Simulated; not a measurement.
ZnPt: the effect of target pressure

The system is ZnPt.

```xyz
2
Lattice="2.8640 0.0000 0.0000 0.0000 2.8640 0.0000 0.0000 0.0000 3.5100" Properties=species:S:1:pos:R:3 pbc="T T T"
Pt    0.0000    0.0000    0.0000
Zn    1.4320    1.4320    1.7550
```

Alike in all runs:

```yaml
Program: an electronic-structure code
Task: relaxation of cell and atoms
Functional: PBEsol
Potentials_or_basis: built-in PAW
Cutoff: "420 eV (not typed: the program's choice for these potentials)"
k_mesh: 9 × 9 × 8
Occupations: fermi-dirac, width 0.05 eV
Spin: no spin polarisation
```

Each run relaxes the cell or the atoms first.

Q: One run gave: relaxed volume 12.88 Å³/atom. Which target pressure did it use?
A. 30 GPa
B. 10 GPa
C. 20 GPa

A: C.

```tsv
target pressure	target pressure	relaxed volume (Å³/atom)
10 GPa	10 GPa	13.35
20 GPa	20 GPa	12.88
30 GPa	30 GPa	12.48
```

Caveats: the plane-wave basis is chosen anew once the cell has moved, so the energies of steps on either side of that aren't comparable; the PAW data sets come from PBE, with cores solved anew for the run's functional, which leaves a small shift of forces and pressure.

Runs at the PBE level aren't shown here.

Run times: 3 timed runs behind this (PBEsol cell relaxation; inputs of 2 atoms) took 6.2 to 8.6 s of wall time each, on 2 threads of Arm Neoverse V2. Launch command: `dft run input.yaml --threads 2 --pin off --max-ram 5632MiB --backend cpu --events-out ev --progress --plain --runs-dir out`. The hosts were shared with other jobs. The program was a development build.
